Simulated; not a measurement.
# CdSe (Cadmoselite) (P6_3mc): notebook

The runs below take CdSe (Cadmoselite) through elastic constants, band structure, with PBE, r2SCAN, LDA, PBEsol, RPBE.

All numbers are computed with an electronic-structure code; they aren't measurements. Logs are shortened: lines on timing, memory, paths and dates and some standing lists are left out, and cuts for length are marked.

**The experiment to reproduce.**

A printed reference work, data compilation reports, for a bulk crystal of CdSe at 2 K: band gap 1.841 eV.

The results are compared with them further down.

**1. Starting point**

It takes space group P6_3mc (No. 186, hexagonal). The conventional cell has a = 4.300 Å, b = 4.300 Å, c = 7.020 Å, α = 90.00°, β = 90.00°, γ = 120.00°. Cd (site symmetry 3m) is surrounded by 4 Se at 2.61 to 2.70 Å. Se (site symmetry 3m) is surrounded by 4 Cd at 2.61 to 2.70 Å.

**2. Elastic constants, PBE**

Contents of input.yaml:

```yaml
crystal:
  lattice:
    - [4.3, 0.0, 0.0]
    - [-2.15, 3.7239092363, 0.0]
    - [0.0, 0.0, 7.02]
  atoms:
    - { symbol: Cd, position: [0.6666666667, 0.3333333333, 0.5] }
    - { symbol: Cd, position: [0.3333333333, 0.6666666667, 0.0] }
    - { symbol: Se, position: [0.6666666667, 0.3333333333, 0.885] }
    - { symbol: Se, position: [0.3333333333, 0.6666666667, 0.385] }
hamiltonian:
  xc: pbe
  pseudopotentials: { kind: paw }
kpoints:
  mp_grid: { grid: [5, 5, 3] }
scf:
  occupations: { method: fixed }
output:
  forces: true
  stress: true
elastic:
  mode: relaxed_ion
  stencil: two_point
```

Potentials or basis: built-in PAW.

The run is started by

```bash
$ dft run input.yaml --threads 2 --pin off --max-ram 5632MiB --backend cpu --events-out ev --progress --plain --runs-dir out
```

Log:

```text
Warning: RAYON_NUM_THREADS=2 ignored (pool sized by the plan → 2); use --threads N
Engine: dft, x86_64-unknown-linux-gnu
Pseudopotentials: kind: paw
Pseudopotential: Cd, paw, valence charge 20, recommended cutoff 420 eV (normal), Cd.paw
Pseudopotential: Se, paw, valence charge 16, recommended cutoff 420 eV (normal), Se.paw
Functional definition: PBE
  parameter kappa = 0.804
  parameter beta = 0.06672455060314922
  exchange = pbe_x(kappa = kappa, mu = beta*pi^2/3)
  correlation = pbe_c(beta = beta)
Crystal: 4 atoms, lattice volume = 112.410 Å³
Basis set: ecut = 420 eV, 2189 PW (Γ), exchange–correlation on 60×60×96 points (8 copies of the dense FFT grid, shifted against one another)
Bands: 44, of which v1, the nominal top of the filled ones, is band 36 counted from 1 (35 counted from 0)
Symmetry: 12 space group operations
Space group: P63mc (ITA 186), of the structure as read, at distance tolerance 4.8e-5 Å
k-points: 10 of 75 (time reversal used)
Non-local potential: Cd, projectors of the file, l = 0: 3, l = 1: 2, l = 2: 2, l = 3: 1
Non-local potential: Se, projectors of the file, l = 0: 2, l = 1: 2, l = 2: 3, l = 3: 1
PAW form: soft (Blöchl's): semilocal exchange-correlation on the pseudo side does not see the compensation charge
PAW one-centre angular grid: Cd, 590 points (default); XC on 64 Gauss nodes
PAW one-centre angular grid: Se, 590 points (default); XC on 64 Gauss nodes
Initial density: superposition of atomic densities (neutral atoms: chi_scale 0, normalization atom), corrected by the library's trained network
Initial wavefunctions: pseudopotential atomic-orbital guess
Functional: x = pbe(κ = 0.804, μ = 0.2195149727645171), c = pbe(β = 0.06672455060314922)
SCF iter   1: F=—  HF=-27449.494341 eV  |F-HF|=—  |Δ(HF+E_count)|=         —  Δρ=7.12e-4  dr2=1.10e-3  ethr=1.77e-3  ⟨swp⟩=4.9  Hψ=1345  notcnv=0  defer=58
preconditioner: auto → Resta (q_TF=auto, 2.533 Å⁻¹)  ε∞=4.0  [insulator: Δε(μ)=0.690 eV  Ē_g=12.159 eV  n_scr=34 (ndim 8)  ℏωp=21.0 eV  f_vac=0.201  ε∞_Penn≈4.0]
SCF iter   2: F=—  HF=-27449.495607 eV  |F-HF|=—  |Δ(HF+E_count)|=   1.27e-3  Δρ=4.06e-4  dr2=3.18e-4  ethr=1.53e-6  ⟨swp⟩=2.2  Hψ=744  notcnv=0  defer=60
SCF iter   3: F=—  HF=-27449.495664 eV  |F-HF|=—  |Δ(HF+E_count)|=   5.64e-5  Δρ=1.81e-4  dr2=2.96e-5  ethr=4.41e-7  ⟨swp⟩=2.0  Hψ=608  notcnv=0  defer=60
SCF iter   4: F=—  HF=-27449.495708 eV  |F-HF|=—  |Δ(HF+E_count)|=   4.42e-5  Δρ=7.96e-5  dr2=7.57e-6  ethr=4.11e-8  ⟨swp⟩=2.0  Hψ=574  notcnv=0  defer=38
SCF iter   5: F=—  HF=-27449.495727 eV  |F-HF|=—  |Δ(HF+E_count)|=   1.93e-5  Δρ=2.56e-5  dr2=1.11e-6  ethr=1.05e-8  ⟨swp⟩=2.0  Hψ=564  notcnv=0  defer=32
SCF iter   6: F=—  HF=-27449.495750 eV  |F-HF|=—  |Δ(HF+E_count)|=   2.28e-5  Δρ=7.49e-6  dr2=6.03e-8  ethr=1.55e-9  ⟨swp⟩=2.0  Hψ=588  notcnv=0  defer=32
SCF iter   7: F=—  HF=-27449.495750 eV  |F-HF|=—  |Δ(HF+E_count)|=   1.41e-7  Δρ=3.44e-6  dr2=1.23e-8  ethr=8.38e-11  ⟨swp⟩=2.0  Hψ=688  notcnv=0  defer=32
SCF iter   8: F=—  HF=-27449.495750 eV  |F-HF|=—  |Δ(HF+E_count)|=   1.04e-9  Δρ=9.27e-7  dr2=1.36e-9  ethr=1.71e-11  ⟨swp⟩=2.0  Hψ=688  notcnv=0  defer=32
SCF iter   9: F=—  HF=-27449.495750 eV  |F-HF|=—  |Δ(HF+E_count)|=   3.53e-9  Δρ=1.97e-7  dr2=5.57e-11  ethr=1.89e-12  ⟨swp⟩=2.0  Hψ=588  notcnv=0  defer=32
SCF iter  10: F=—  HF=-27449.495750 eV  |F-HF|=—  |Δ(HF+E_count)|=  1.56e-10  Δρ=4.51e-8  dr2=2.71e-12  ethr=7.73e-14 (applied; sched 1.00e-12)  ⟨swp⟩=2.0  Hψ=613  notcnv=0  defer=32
SCF iter  11: F=-27449.495750 eV  HF=-27449.495750 eV  |F-HF|=1.09e-11  |Δ(HF+E_count)|=    0.00e0  Δρ=6.43e-9  dr2=5.28e-14  ethr=1.00e-12  ⟨swp⟩=9.3  Hψ=2340  notcnv=0
SCF 1 converged in 11 iterations: F = -27449.495750 eV  dr2 = 5.28e-14
relax step   1: F+E_penalty+E_count = -27449.49575007 eV  Δ(F+E_penalty+E_count) = +0.000e0 eV  max|allowed force component| = 2.852e-1 eV/Å  Δτ_max = 0.0000 Å  (11 SCF iters, accepted)
Initial density: handed on by an earlier stage of this run
Initial wavefunctions: pseudopotential atomic-orbital guess (no wavefunctions were taken with the density)
SCF iter   1: F=—  HF=-27486.247810 eV  |F-HF|=—  |Δ(HF+E_count)|=         —  Δρ=3.23e-1  dr2=8.99e1  ethr=3.10e-3  ⟨swp⟩=4.8  Hψ=1606  notcnv=0  defer=59
preconditioner: auto → Resta (q_TF=auto, 2.533 Å⁻¹)  ε∞=3.9  [insulator: Δε(μ)=0.274 eV  Ē_g=12.312 eV  n_scr=34 (ndim 8)  ℏωp=21.0 eV  f_vac=0.199  ε∞_Penn≈3.9]
[... 377 lines left out ...]
SCF 30 converged in 10 iterations: F = -27449.515846 eV  dr2 = 1.53e-16
SCF converged after 10 iterations
Free energy (F): -27449.515859 eV
Harris-Foulkes:  -27449.515859 eV  (|F-HF|=0.00e0)
Internal energy: -27449.515859 eV  (E = F + TS)
E sigma→0 (E₀):  -27449.515859 eV
Fermi energy:    7.500690 eV
--- Per-component energies (eV) ---
  E_band       = -1778.806676
  E_kinetic    = 1248.248436
  E_local      = -12771.098579  (includes V_loc(G=0)·N_el)
  E_nonlocal   = -1124.704460
  E_hartree    = 6075.616201
  E_xc         = -562.458904
  E_vxc        = -640.364591  (∫ρ·V_xc dr)
  E_paw        = -11989.196763  (= ΣΔE_a)
  E_vpaw       = -642.118715  (= ΣTr[D̂ρ^β])
  E_aug_tail   = -0.001168  (compensation charges beyond the density's cutoff)
  E_ewald      = -8325.920622
  E_smearing   = -0.000000  (= −TS)
  E_closure    = -0.000000  (closes the sum)
  Σ components = -27449.515859   (vs F -27449.515859, Δ=0.00e0)
--- Forces (eV/Å), atoms counted from 1 ---
  atom   1  Cd    -0.00000000     0.00000000     0.00000667
  atom   2  Cd     0.00000000    -0.00000000     0.00000667
  atom   3  Se     0.00000000     0.00000000    -0.00000678
  atom   4  Se     0.00000000    -0.00000000    -0.00000678
  max |Σ_I F_I| component: 2.06e-7 eV/Å
--- Stress (GPa, compression-positive) ---
        2.942223       0.000000       0.000000
       -0.000000       2.942223       0.000000
        0.000000       0.000000       2.931356
  P = ⅓ Tr σ = 2.9386 GPa (29.386 kbar)
--- Band table (eV; the first three rows and the last of 10) ---
  k-point 0: bands = ["-94.1372", "-94.1372", "-55.2074", "-55.2072", "-55.2072", "-55.2071", "-55.2071", "-55.2071", "-39.1480", "-39.1479", "-39.1463", "-39.1463", "-39.1463", "-39.1463", "-39.1429", "-39.1429", "-39.1429", "-39.1429", "-5.1034", "-4.7236", "-0.4312", "-0.4226", "-0.4226", "-0.3540", "-0.3540", "-0.0913", "-0.0913", "-0.0288", "-0.0288", "0.2401", "3.1100", "6.7358", "6.7358", "7.4474", "7.5007", "7.5007", "8.1648", "9.7113", "13.3688", "13.3688", "13.6431", "14.5281", "14.5281", "15.1949"]
  k-point 1: bands = ["-94.1372", "-94.1372", "-55.2073", "-55.2072", "-55.2071", "-55.2071", "-55.2071", "-55.2071", "-39.1480", "-39.1479", "-39.1463", "-39.1463", "-39.1463", "-39.1463", "-39.1429", "-39.1429", "-39.1429", "-39.1429", "-5.0079", "-4.8175", "-0.4089", "-0.4089", "-0.3747", "-0.3747", "-0.3522", "-0.0727", "-0.0727", "-0.0540", "-0.0414", "-0.0414", "3.9875", "5.7766", "6.9144", "6.9144", "7.2957", "7.2957", "9.5454", "9.8560", "13.1168", "13.5351", "13.5351", "14.0611", "14.0811", "14.0811"]
  k-point 2: bands = ["-94.1372", "-94.1372", "-55.2074", "-55.2072", "-55.2072", "-55.2072", "-55.2071", "-55.2071", "-39.1480", "-39.1479", "-39.1463", "-39.1463", "-39.1463", "-39.1463", "-39.1429", "-39.1429", "-39.1429", "-39.1429", "-4.9874", "-4.6730", "-0.3955", "-0.3840", "-0.3326", "-0.2976", "-0.2962", "-0.1115", "-0.0879", "-0.0598", "-0.0209", "0.3075", "3.3326", "5.4011", "5.7928", "6.3053", "7.1474", "7.2335", "9.7470", "10.8498", "12.6672", "13.5991", "13.8322", "14.5445", "14.6806", "15.3958"]
  k-point 9: bands = ["-94.1372", "-94.1372", "-55.2074", "-55.2074", "-55.2073", "-55.2072", "-55.2072", "-55.2072", "-39.1479", "-39.1479", "-39.1464", "-39.1464", "-39.1463", "-39.1463", "-39.1429", "-39.1429", "-39.1429", "-39.1429", "-4.6652", "-4.6276", "-0.3158", "-0.2967", "-0.2599", "-0.2247", "-0.1200", "-0.0980", "-0.0604", "-0.0470", "0.2985", "0.3532", "3.3257", "3.5189", "5.0490", "5.7007", "5.9455", "6.3729", "10.9887", "11.5950", "12.8475", "12.8536", "13.5858", "14.7034", "15.7041", "16.0940"]
--- Elastic constants: 3 strain directions × 2 members + reference (group order 12) ---
  dense FFT box of the reference and of every strained cell: 30×30×48
  strains applied: 11, 33, 23; error gains: componentwise 1.00 (the most a stress slope's error grows in a printed constant), spectral 1.41 (1 for all six strains in a standard setting)
  reference relaxed by the batch: 4 steps; max|allowed force component| 2.85e-1 eV/Å at the deck's positions, 6.70e-6 at the last accepted step, 6.72e-6 by the solve of record
  largest displacement 3.4e-2 Å; the constants are those of the deck's cell at these positions:
  atoms:
    - { symbol: Cd, position: [0.6666666666666666, 0.3333333333333333, 0.5047843089936619] }
    - { symbol: Cd, position: [0.3333333333333333, 0.6666666666666666, 0.0047843089936619645] }
    - { symbol: Se, position: [0.6666666666666666, 0.3333333333333333, 0.880215691006338] }
    - { symbol: Se, position: [0.3333333333333333, 0.6666666666666666, 0.38021569100633806] }
  C = ∂σ_k/∂η_j (tension-positive GPa; Voigt order 11 22 33 23 13 12):
        75.872     52.064     44.761      0.000      0.000      0.000
        52.064     75.872     44.761      0.000      0.000      0.000
        44.765     44.765     85.799      0.000      0.000      0.000
        -0.000      0.000     -0.000     11.087      0.000     -0.000
         0.000     -0.000      0.000      0.000     11.087      0.000
         0.000     -0.000      0.000      0.000      0.000     11.904
  reference stress σ⁰ (GPa):     -2.942     -2.942     -2.931     -0.000     -0.000      0.000
  C* (energy form; C + prestress term) asymmetry max|C*_kj − C*_jk| = 1.494e-2 GPa — a small one proves nothing (zero by symmetry where the batch's group is 432, −43m or m−3m); a large one is finite-difference/SCF noise where every solve meets its electron count
  moduli (Voigt/Reuss/Hill, GPa): K = 57.86/57.85/57.85   G = 13.21/12.56/12.88   E = 35.98   ν = 0.396
  mechanically stable: yes (min eigenvalue of sym C = 11.09 GPa)
  strain η (Voigt 11):  stress-route row diagonal C_11 = 75.87 GPa, energy-path curvature d²(F+E_count+ΔE)/dδ²/Ω₀ = 75.95 GPa
         δ    σ_11 (GPa)             F (eV)   n_scf  n_hpsi   n_pw
    -2.000e-3      -3.0943      -27449.5116138      10   12672   2202   relax 5 steps, max|allowed force component| 4.00e-6 eV/Å
     2.000e-3      -2.7908      -27449.5198938      10   12709   2214   relax 3 steps, max|allowed force component| 7.56e-6 eV/Å
  strain η (Voigt 33):  stress-route row diagonal C_33 = 85.80 GPa, energy-path curvature d²(F+E_count+ΔE)/dδ²/Ω₀ = 86.02 GPa
         δ    σ_33 (GPa)             F (eV)   n_scf  n_hpsi   n_pw
    -2.000e-3      -3.1031      -27449.5116323      10    7061   2204   relax 3 steps, max|allowed force component| 1.53e-6 eV/Å
     2.000e-3      -2.7599      -27449.5198683      10    7047   2216   relax 3 steps, max|allowed force component| 1.97e-6 eV/Å
  strain η (Voigt 23):  stress-route row diagonal C_44 = 11.09 GPa, energy-path curvature d²(F+E_count+ΔE)/dδ²/Ω₀ = 12.67 GPa
         δ    σ_23 (GPa)             F (eV)   n_scf  n_hpsi   n_pw
    -2.000e-3      -0.0222      -27449.5158457      10   16833   2210   relax 3 steps, max|allowed force component| 4.86e-6 eV/Å
     2.000e-3       0.0222      -27449.5158457      10   16838   2210   relax 2 steps, max|allowed force component| 3.11e-5 eV/Å
```

Wall time 3 min (2 threads of Intel Xeon at 2.50GHz (Skylake/Cascade Lake), shared host); peak memory 0.45 GiB.

Results:

| Item | Value |
| --- | --- |
| Free energy | -27449.5159 eV |
| Pressure | 2.9 GPa |
| Band gap on the k mesh | 0.66 eV, direct |
| Voigt bulk modulus | 58 GPa |

Elastic tensor in Voigt notation (GPa, in the Cartesian axes of the cell as first typed):
```
76 52 45  0  0  0
52 76 45  0  0  0
45 45 86  0  0  0
 0  0  0 11  0  0
 0  0  0  0 11  0
 0  0  0  0  0 12
```

Caveat: odd divisions of the mesh miss points on the zone boundary, where band edges often lie, so the gap on the mesh can be too wide.

(Part 1 of 3 ends here.)
